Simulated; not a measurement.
ZnCdSe2 (P-4m2) from a database of computed structures, relaxed with r2SCAN: space group P-4m2 (No. 115), tetragonal; a = 4.150 Å, c = 5.957 Å in the conventional setting, 25.65 Å³ an atom. Zn has 4 Se at 2.47 Å; Cd has 4 Se at 2.64 Å; Se has 2 Zn at 2.47 Å and 2 Cd at 2.64 Å. The primitive cell holds 4 atoms in 102.59 Å³. (Simulation; spin polarisation is off.)

Computed values: PBE gives a gap of 0.79 eV and PBE0 (25 % exact exchange) 2.43 eV; one over PBE's mean ε∞ is 0.131. r2SCAN gives 1.30 eV and r2SCAN0 (25 %) 2.75 eV. HSE06 (4×4×4) gives a least gap of 1.81 eV, direct.

**Taking the gap as linear in the share of unscreened exchange, estimate the gap of the hybrid whose share is 1/ε∞.** The slope is (2.43 − 0.79)/0.25 = 6.56 eV per unit share, so E_g ≈ 0.79 + 6.56 × 0.131 = 1.65 eV. The run with that share gives 1.63 eV (4×4×4 mesh), -0.02 eV from the straight line.

**Interpolate to r2SCANh, with 10 % exact exchange.** 1.30 + (2.75 − 1.30) × 0.10/0.25 = 1.88 eV; the run gives 1.87 eV (-0.01 eV against the interpolation).

**At what wavelength does absorption set in by HSE06, excitons left aside?** λ = 1239.84 eV nm/E: 685 nm for the least gap. The direct edge lies in the visible range.

Spin-orbit coupling is left out.

The meshes of the hybrids are coarse, so their gaps aren't converged to the digits shown.

Cost: 11 timed runs behind this (inputs of 4 atoms) took 3.2 s to 1.8 min of wall time each (median 50 s), on 2 threads of Intel Xeon 6975P-C (Granite Rapids). For example: PBE band structure, 6.1 s; PBE relaxation, 13 s; HSE06 single point, 76 s; r2SCAN0 single point, 1.8 min. The times give a sense of scale, and aren't a controlled comparison. The hosts were shared with other jobs. The program was a development build.
